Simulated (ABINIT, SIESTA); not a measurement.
This is a calculation of Al2Ru for SIESTA 5.4.2. Atoms were shifted at random by some hundredths of an Å from the given cell, which wasn't relaxed again for these runs. The cell comes from a database or a generator and needn't be the stable form of this composition.

Al2Ru.fdf

```
SystemName                      Al2Ru
SystemLabel                     Al2Ru
NumberOfSpecies                 2
NumberOfAtoms                   3
%block ChemicalSpeciesLabel
  1  44 Ru
  2  13 Al
%endblock ChemicalSpeciesLabel

LatticeConstant                 1.0 Ang
%block LatticeVectors
    -1.5604216200     1.5604216200     4.2218055900
     1.5604216200    -1.5604216200     4.2218055900
     1.5604216200     1.5604216200    -4.2218055900
%endblock LatticeVectors
AtomicCoordinatesFormat         Fractional
%block AtomicCoordinatesAndAtomicSpecies
     0.0148100000     0.0019880000     0.0032920000  1  Ru
     0.3397100000     0.3385090000    -0.0032420000  2  Al
     0.6556530000     0.6425120000    -0.0177630000  2  Al
%endblock AtomicCoordinatesAndAtomicSpecies

%block kgrid.MonkhorstPack
   12   0   0  0.0
    0  12   0  0.0
    0   0  12  0.0
%endblock kgrid.MonkhorstPack
XC.Functional                   GGA
XC.Authors                      PBEsol
PAO.BasisSize                   DZP
PAO.EnergyShift                 0.003 Ry
Mesh.Cutoff                     800 Ry
OccupationFunction              FD
ElectronicTemperature           0.05 eV
MaxSCFIterations                120
SCF.MustConverge                false
SCF.Mixer.Method                Pulay
SCF.Mixer.Weight                0.25
SCF.Mixer.History               8
SCF.DM.Tolerance                5.0e-05
SCF.H.Tolerance                 1.0e-03 eV
WriteForces                     true
Charge.Mulliken                 end
%block PAO.Basis
  Ru 5
  n=4 0 2
    3.003 0.000
  n=5 0 2
    8.548 0.000
  n=4 1 2
    3.442 0.000
  n=5 1 1
    8.548
  n=4 2 2
    5.925 0.000
%endblock PAO.Basis
```

Potentials or basis: PseudoDojo 0.4 standard (PBEsol files), converted to PSML, two zetas on semicore shells, DZP (energy shift 0.003 Ry; two zetas on semicore shells).

Launch:

```bash
$ siesta < Al2Ru.fdf > Al2Ru.out 2>&1
```

Q: Set up the same calculation for ABINIT 10.8.3 (patched build). Potentials or basis there: PseudoDojo NC SR PBEsol v0.4.1 standard, cutoff 1143 eV.

A: As run (cutoffs and basis follow the program's own potentials, and thresholds, step limits or extra output files can differ):

Contents of run.abi:

```
pp_dirpath "./"
pseudos "Ru.upf, Al.upf"

acell 3*1.0 Angstrom
rprim
    -1.5604216200     1.5604216200     4.2218055900
     1.5604216200    -1.5604216200     4.2218055900
     1.5604216200     1.5604216200    -4.2218055900
ntypat 2
znucl 44 13
natom 3
typat 1 2 2
xred
     0.0148100000     0.0019880000     0.0032920000
     0.3397100000     0.3385090000    -0.0032420000
     0.6556530000     0.6425120000    -0.0177630000
chkprim 0
chksymtnons 0
tolsym 1.0e-6

ecut 1142.878222 eV

kptopt 1
ngkpt 12 12 12
nshiftk 1
shiftk 0.0 0.0 0.0

ixc -116133

nband 15
occopt 3
tsmear 0.05 eV

nstep 100
tolvrs 1.0e-10

iomode 3
prtwf 0
prtden 0
prteig 0
prtebands 0
```

Potentials or basis: PseudoDojo NC SR PBEsol v0.4.1 standard.

The run is started by

```sh
$ mpirun --bind-to none -np 4 abinit run.abi > log 2>&1
```

Both were run:

|  | SIESTA | ABINIT |
| --- | --- | --- |
| Pressure | 1.4 GPa | 0.0 GPa |
| Largest force | 0.663 eV/Å | 0.613 eV/Å |

Pressure is positive in compression.

Wall times with 3 atoms in the input: PBEsol single point in ABINIT, 9.7 min on 4 MPI ranks of Arm Neoverse V2. The times give a sense of scale. The hosts were shared, so the times are rough.
